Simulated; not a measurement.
**ZrO2: a test of stability by relaxation**

The task, for ZrO2: disturb the structure and relax it again and break the symmetry and see whether a relaxation comes back.

The COD entry's cell or inner coordinates are ideal or old and differ from later refinements, so a difference from it is no clean test against experiment.

Program: an electronic-structure code. Level of theory: DFT r2SCAN, scalar-relativistic, plane waves, PAW. These are calculated values, not measurements.

1 further run of the same task is left out (set aside as unsound or not needed).

## Step 1: The structure to begin with

Symmetry: Fm-3m, No. 225, cubic system. The conventional cell has a = 5.089 Å, b = 5.089 Å, c = 5.089 Å, α = 90.00°, β = 90.00°, γ = 90.00°. Zr (site symmetry m-3m) is surrounded by 8 O at 2.20 Å. Around O (site symmetry -43m) lie 4 Zr at 2.20 Å.

Coordinates:

```cif
data_structure
_symmetry_space_group_name_H-M 'Fm-3m'
_symmetry_Int_Tables_number 225
_cell_length_a 5.0894
_cell_length_b 5.0894
_cell_length_c 5.0894
_cell_angle_alpha 90.000
_cell_angle_beta 90.000
_cell_angle_gamma 90.000
_cell_volume 131.83
loop_
_atom_site_label
_atom_site_type_symbol
_atom_site_symmetry_multiplicity
_atom_site_Wyckoff_symbol
_atom_site_fract_x
_atom_site_fract_y
_atom_site_fract_z
_atom_site_occupancy
Zr1 Zr 4 a 0.00000 0.00000 0.00000 1
O1 O 8 c 0.25000 0.75000 0.75000 1
```

This cell was relaxed beforehand with the same method: volume 10.99 Å³/atom, gap on the mesh 3.89 eV.

## Step 2: Zero of the scan

The input, input.yaml:

```yaml
crystal:
  lattice:
    - [0.0, 2.5447179899, 2.5447179899]
    - [2.5447179899, 0.0, 2.5447179899]
    - [2.5447179899, 2.5447179899, 0.0]
  atoms:
    - { symbol: Zr, position: [0.0, 0.0, 0.0] }
    - { symbol: O, position: [0.25, 0.25, 0.25] }
    - { symbol: O, position: [0.75, 0.75, 0.75] }
basis:
  ecutwfc: 500
kpoints:
  mp_grid: { grid: [8, 8, 8] }
hamiltonian:
  xc: r2scan
scf:
  occupations: { method: gaussian, width: 0.05 }
output:
  forces: true
  stress: true
  eigenvalues: true
  write_density: true
  write_potential: true
  elf: true
  volumetric_format: npy
```

On the command line:

```bash
> dft run input.yaml --threads 1 --pin off --max-ram 2560MiB --backend cpu --events-out ev --progress --plain --runs-dir out
```

Log, shortened:

```text
Warning: RAYON_NUM_THREADS=1 ignored (pool sized by the plan → 1); use --threads N
[...]
Pseudopotentials: kind: paw
Pseudopotential: Zr, paw, valence charge 12, recommended cutoff 500 eV (meta_gga), Zr.paw
Pseudopotential: O, paw, valence charge 6, recommended cutoff 500 eV (meta_gga), O.paw
Functional definition: r2SCAN
[...]
Crystal: 3 atoms, lattice volume = 32.957 Å³
Basis set: ecut = 500 eV, 869 PW (Γ), exchange–correlation on 108×108×108 points (64 copies of the dense FFT grid, shifted against one another)
Bands: 16, of which v1, the nominal top of the filled ones, is band 12 counted from 1 (11 counted from 0)
Symmetry: 48 space group operations
[...]
SCF converged after 6 iterations
Free energy (F): -5338.059396 eV
[...]
E sigma→0 (E₀):  -5338.059396 eV
Fermi energy:    13.786693 eV
[...]
--- Forces (eV/Å), atoms counted from 1 ---
  atom   1  Zr    -0.00000000     0.00000000     0.00000000
  atom   2  O      0.00000000    -0.00000000    -0.00000000
  atom   3  O      0.00000000     0.00000000    -0.00000000
[...]
--- Stress (GPa, compression-positive) ---
       -0.016052       0.000000       0.000000
        0.000000      -0.016052       0.000000
        0.000000      -0.000000      -0.016052
  P = ⅓ Tr σ = -0.0161 GPa (-0.161 kbar)
--- Band table (eV; the first three rows and the last of 29) ---
  k-point 0: bands = ["-37.7383", "-14.8274", "-14.8274", "-14.8274", "-7.3537", "-4.8244", "6.5262", "6.5262", "6.5262", "11.2943", "11.2943", "11.2943", "15.7297", "15.7297", "19.0319", "21.8124"]
[...]
```

Wall time 9.6 s (1 thread of Intel Xeon at 2.50GHz (Skylake/Cascade Lake), shared host); peak memory 0.4 GiB.

The maps below are laid out on this run's own conventional cell (a, b, c = 5.089, 5.089, 5.089 Å).

Density in a lattice plane of the grid's cell (edges 5.09 and 5.09 Å, at 0.250 of the third edge), which holds O.

Ten even steps from ' ' (0.13 e/Å³) to '@' (7.09 e/Å³):
```
                                                
          ......                  ......        
        ..------..              ..------..      
      ..==**%%**==..          ..==**%%**==..    
      ::++%%@@%%++::          ::++%%@@%%++::    
      ..==**%%**==..          ..==**%%**==..    
        ..------..              ..------..      
          ......                  ......        
                                                
                                                
                                                
          ......                  ......        
        ..------..              ..------..      
      ..==**%%**==..          ..==**%%**==..    
      ::++%%@@%%++::          ::++%%@@%%++::    
      ..==**%%**==..          ..==**%%**==..    
        ..------..              ..------..      
          ......                  ......        
                                                
                                                
```
Columns run along the first of these edges and rows up along the second, over one cell in 24 and 20 even steps from the bottom left corner. Atoms in the plane (fractional): O at (0.25, 0.25), O at (0.75, 0.75), O at (0.25, 0.75), O at (0.75, 0.25).

ELF in the same plane.

Ten even steps from ' ' (0.04) to '@' (0.81):
```
      ..::------::..          ..::------::..    
    ::++##%%%%%%##++::      ::++##%%%%%%##++::  
  ..++%%@@@@@@@@@@%%++..  ..++%%@@@@@@@@@@%%++..
  ::##@@@@%%##%%@@@@##::  ::##@@@@%%##%%@@@@##::
  ::##@@@@**==**@@@@##::  ::##@@@@**==**@@@@##::
  ::##@@@@%%##%%@@@@##::  ::##@@@@%%##%%@@@@##::
  ..++%%@@@@@@@@@@%%++..  ..++%%@@@@@@@@@@%%++..
    ::++##%%%%%%##++::      ::++##%%%%%%##++::  
      ..::------::..          ..::------::..    
                                                
      ..::------::..          ..::------::..    
    ::++##%%%%%%##++::      ::++##%%%%%%##++::  
  ..++%%@@@@@@@@@@%%++..  ..++%%@@@@@@@@@@%%++..
  ::##@@@@%%##%%@@@@##::  ::##@@@@%%##%%@@@@##::
  ::##@@@@**==**@@@@##::  ::##@@@@**==**@@@@##::
  ::##@@@@%%##%%@@@@##::  ::##@@@@%%##%%@@@@##::
  ..++%%@@@@@@@@@@%%++..  ..++%%@@@@@@@@@@%%++..
    ::++##%%%%%%##++::      ::++##%%%%%%##++::  
      ..::------::..          ..::------::..    
                                                
```
Columns run along the first of these edges and rows up along the second, over one cell in 24 and 20 even steps from the bottom left corner. Atoms in the plane (fractional): O at (0.25, 0.25), O at (0.75, 0.75), O at (0.25, 0.75), O at (0.75, 0.25).

Both are smooth fields of the valence electrons: close to the nuclei they are not physical.

The highest ELF values outside the cores: 0.83 in the shell around O, 0.6 Å from O.

Reference values: F = -5338.0594 eV; pressure -0.02 GPa; largest force 0.000 eV/Å; gap on the mesh 3.89 eV.

## Step 3: Breaking the symmetry

Cell sheared at random, sigma 0.06, atoms nudged by 0.01 Å. Displacements in the unstrained cell, with the mean shift removed:

```csv
atom,ux (Å),uy (Å),uz (Å)
Zr1,0.003,-0.015,0.005
O2,-0.005,0.011,-0.013
O3,0.003,0.004,0.008
```

Strain (xx, yy, zz, yz, xz, xy; engineering shear): (0.0847, -0.0842, -0.0005, -0.1623, 0.0894, -0.0529).

## Step 4: Single point of the disturbed structure

The input, input.yaml:

```yaml
crystal:
  lattice:
    - [0.0464567832, 2.1238376782, 2.3369781803]
    - [2.8739743285, -0.2737941002, 2.6572290637]
    - [2.693005789, 2.2631200221, -0.0928255607]
  atoms:
    - { symbol: Zr, position: [-0.0025379217, 0.004503048, -0.0034182721] }
    - { symbol: O, position: [0.2506784865, 0.2442120066, 0.2536734007] }
    - { symbol: O, position: [0.7518594352, 0.7512849454, 0.7497448714] }
basis:
  ecutwfc: 500
kpoints:
  mp_grid: { grid: [8, 8, 8] }
hamiltonian:
  xc: r2scan
scf:
  occupations: { method: gaussian, width: 0.05 }
output:
  forces: true
  stress: true
  eigenvalues: true
```

On the command line:

```bash
> dft run input.yaml --threads 1 --pin off --max-ram 2560MiB --backend cpu --events-out ev --progress --plain --runs-dir out
```

Log, shortened:

```text
Warning: RAYON_NUM_THREADS=1 ignored (pool sized by the plan → 1); use --threads N
[...]
Pseudopotentials: kind: paw
Pseudopotential: Zr, paw, valence charge 12, recommended cutoff 500 eV (meta_gga), Zr.paw
Pseudopotential: O, paw, valence charge 6, recommended cutoff 500 eV (meta_gga), O.paw
Functional definition: r2SCAN
[...]
Crystal: 3 atoms, lattice volume = 32.410 Å³
[...]
  atom   3  O     -0.70488087     0.62461443    -0.03373491
[...]
--- Stress (GPa, compression-positive) ---
      -25.850187      -1.128943      -4.993906
       -1.128944      51.364150      15.169310
       -4.993905      15.169312      15.516086
  P = ⅓ Tr σ = 13.6767 GPa (136.767 kbar)
--- Band table (eV; the first three rows and the last of 260) ---
  k-point 0: bands = ["-37.3757", "-14.6320", "-14.4732", "-14.3972", "-7.1955", "-4.2930", "6.4782", "6.8300", "7.1714", "10.6063", "11.5547", "12.8660", "15.0016", "16.6366", "19.7503", "21.3736"]
[...]
```

Wall time 72 s (1 thread of Intel Xeon at 2.50GHz (Skylake/Cascade Lake), shared host); peak memory 0.57 GiB.

(Continued in part 2 of 3.)
